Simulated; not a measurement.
A series in volume per atom on TiRh3

Results calculated with an electronic-structure code, not measured. Density functional energy, stress (positive in compression), forces and moments (in spheres) of a cell at fixed atoms, energy at zero smearing over the elements' standard states in the same functional; plane waves with PAW datasets, Gamma-centred k mesh.

Cell of the first row (space group Pm-3m, No. 221):
```
cell vectors (Å)
   3.6878     0.0000     0.0000
   0.0000     3.6878     0.0000
   0.0000     0.0000     3.6878
atoms (fractions of the cell vectors)
Ti  0.00000  0.00000  0.00000
Rh  0.00000  0.50000  0.50000
Rh  0.50000  0.00000  0.50000
Rh  0.50000  0.50000  0.00000
```

Settings of every row: functional PBE; dispersion none; spin none; wave cutoff 420 eV; k mesh 12x12x12; occupations gaussian; smearing width 0.1 eV.

| row | volume per atom (Å³) | energy over elements (eV/atom) | pressure (GPa) |
| --- | --- | --- | --- |
| 1 | 12.539 | -0.439 | 39.98 |
| 2 | 12.966 | -0.5281 | 27.24 |
| 3 | 13.394 | ? | ? |
| 4 | 13.821 | -0.6176 | 7.55 |
| 5 | 14.676 | -0.6185 | -6.34 |
| 6 | 15.104 | -0.5941 | -11.65 |
| 7 | 15.674 | -0.5419 | -17.41 |

Question: what energy over elements and pressure should row 3 give?

Worked fit of energy over elements. Take u = (V_r/V)^(2/3) − 1 with V_r = 14.248 Å³ an atom, which is twice the finite (Eulerian) strain; such expansions in the strain, on which the Birch-Murnaghan equation of state is built, carry the rest volume and the bulk modulus. The shown rows have u = 0.08892, 0.06487, 0.02049, -0.01954, -0.03815, -0.06161. Least squares give energy over elements = −0.62726 − 0.0042 × u + 23.01 × u² + 9.54 × u³ eV/atom; a parabola predicts inner rows, each left out in turn, worse (root mean square 0.0013 against 5.2e-05 eV/atom). All shown rows lie on it to the printed digit. Its lowest point lies at u = 0.0001, or V = 14.25 Å³ an atom, and the curvature there gives the bulk modulus at fixed shape and fractions, B = (4/9)(1 + u)² E″(u)/V = 230 GPa. The withheld row has u = 0.04207, so the fit gives −0.62726 − 0.0042 × (0.04207) + 23.01 × (0.04207)² + 9.54 × (0.04207)³ = -0.5860 eV/atom.

The calculation gave -0.586 eV/atom. The fit meets it to the printed digit.

Worked fit of pressure. Take u = (V_r/V)^(2/3) − 1 with V_r = 14.248 Å³ an atom, which is twice the finite (Eulerian) strain; such expansions in the strain, on which the Birch-Murnaghan equation of state is built, carry the rest volume and the bulk modulus. The shown rows have u = 0.08892, 0.06487, 0.02049, -0.01954, -0.03815, -0.06161. Least squares give pressure = 0.008 + 345.44 × u + 1080.5 × u² + 1012 × u³ GPa; a parabola predicts inner rows, each left out in turn, worse (root mean square 0.14 against 0.0051 GPa). All shown rows lie on it to the printed digit. The pressure vanishes at u = -0.0000, or V = 14.25 Å³ an atom, and there the bulk modulus at fixed shape and fractions is B = −V dP/dV = (2/3)(1 + u) dP/du = 230 GPa. The withheld row has u = 0.04207, so the fit gives 0.008 + 345.44 × (0.04207) + 1080.5 × (0.04207)² + 1012 × (0.04207)³ = 16.53 GPa.

The calculation gave 16.54 GPa. The fit lies 0.01 GPa (0.017 % of the column's range) below it, one unit of the last digit.

Time and hardware: 7 timed runs behind this (PBE single point; inputs of 4 atoms) took 7.2 to 11 s of wall time each (median 8.5 s), on one thread of Intel Xeon Platinum 8259CL (Skylake/Cascade Lake). Launch command: `dft run input.yaml --threads 1 --pin off --max-ram 2560MiB --backend cpu --events-out ev --progress --plain --runs-dir out`. The hosts were shared, so the times are rough. The program was a development build.
